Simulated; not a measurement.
## Ta₂C, one structure, two calculations

Cell: an entry of the Crystallography Open Database (COD), its atoms then relaxed with PBE in this cell.

```xyz
3
Lattice="3.1059 0.0000 0.0000 -1.5530 2.6898 0.0000 0.0000 0.0000 4.9464" Properties=species:S:1:pos:R:3 pbc="T T T"
Ta    0.0000    1.7932    1.2540
Ta    1.5530    0.8966    3.6924
C     0.0000    0.0000    0.0000
```

Atom numbers follow the list; atoms alike are taken as one site, whose name carries the number of the first.

First run. The numbers come from a DFT calculation (PBE, plane waves and PAW, scalar-relativistic, 420 eV cutoff, Γ-centred 17×17×10 k-points, Fermi–Dirac smearing 0.05 eV).

```
site  atom  V_zz (10²¹ V/m²)     η
  Ta     1             -8.42  0.00
```

Second run. The same atoms and settings, except that the functional is LDA.

**Question.** What does the second run give?

**Answer.** 

```
site  atom   V_zz     η  change of V_zz
  Ta     1  -8.49  0.00           -0.07
```

The largest change of V_zz is on Ta, from -8.42 to -8.49. In per cent, |V_zz| changes by +1 on Ta (all sites that start above 2). Sites with |V_zz| of 0.02 or less aren't listed.

The run finds no gap above 0.1 eV (a metal, or nearly one), so the gradients can move by 10 % or more with the k-mesh. Without spin–orbit coupling the gradients at and beside Ta can be off by some per cent, at some sites by more.
For the first run: With these PAW files V_zz is typically within 2 to 3 % of all-electron values, but misses above 10 % occur on Ta.
For the second run: At this cell the LDA pressure is -9 GPa, so with LDA the cell would shrink if it were relaxed. The largest force is 0.3 eV/Å, so the atoms aren't at the calculated equilibrium and relaxing them would move these values.

Time and hardware: of two timed runs behind this (inputs of 3 atoms), the shorter needed 18 s of wall time and the longer 32 s, on one thread of Intel Xeon Platinum 8259CL (Skylake/Cascade Lake). Launch command: `dft run input.yaml --threads 1 --pin off --max-ram 3072MiB --backend cpu --events-out ev --progress --plain --runs-dir out`. The hosts were shared with other jobs. The program was a development build.
